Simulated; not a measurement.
The system is LaCo2P2.

```
CELL_PARAMETERS angstrom
-1.90019 1.90019 5.50705
1.90019 -1.90019 5.50705
1.90019 1.90019 -5.50705
ATOMIC_POSITIONS crystal
La 0.00000 0.00000 0.00000
Co 0.25000 0.75000 0.50000
Co 0.75000 0.25000 0.50000
P 0.64965 0.64965 0.00000
P 0.35035 0.35035 0.00000
```

The cell is a database's computed one.

Alike in all runs: program unnamed; functional PBE; potentials or basis built-in PAW; cutoff 420 eV (not typed: the program's choice for these potentials); k mesh 10 × 10 × 10; occupations fermi-dirac, width 0.05 eV.

Starts and where they ended:

```csv
start,free energy over the lowest (meV/atom),net moment (μB),site or absolute moments (μB),gap
"collinear spin, random start of up to 1.63 μB",0.0,1.07,La +0.01; Co +0.52; P +0.01,none (metal or under the smearing width)
"collinear spin, ferromagnetic start of up to 2 μB",0.0,1.07,La +0.01; Co +0.52; P +0.01,none (metal or under the smearing width)
no spin polarisation,12.7,-,-,none (metal or under the smearing width)
"collinear spin, antiferromagnetic start of up to 2 μB",0.0,-1.07,La -0.01; Co -0.52; P -0.01,none (metal or under the smearing width)
"collinear spin, ferrimagnetic start of up to 2 μB",0.0,1.07,La +0.01; Co +0.52; P +0.01,none (metal or under the smearing width)
```

Allowing spin polarisation gains 13 meV/atom. A still lower state may exist.

Caveats: the starting moments weren't kept (some runs).

Timing: 5 timed runs behind this (PBE single point; inputs of 5 atoms) took 10 to 82 s of wall time each (median 67 s), on 2 threads of Arm Neoverse V1. Launch command: `dft run input.yaml --threads 2 --pin off --max-ram 5632MiB --backend cpu --events-out ev --progress --plain --runs-dir out`. The hosts were shared with other jobs. The program was a development build.
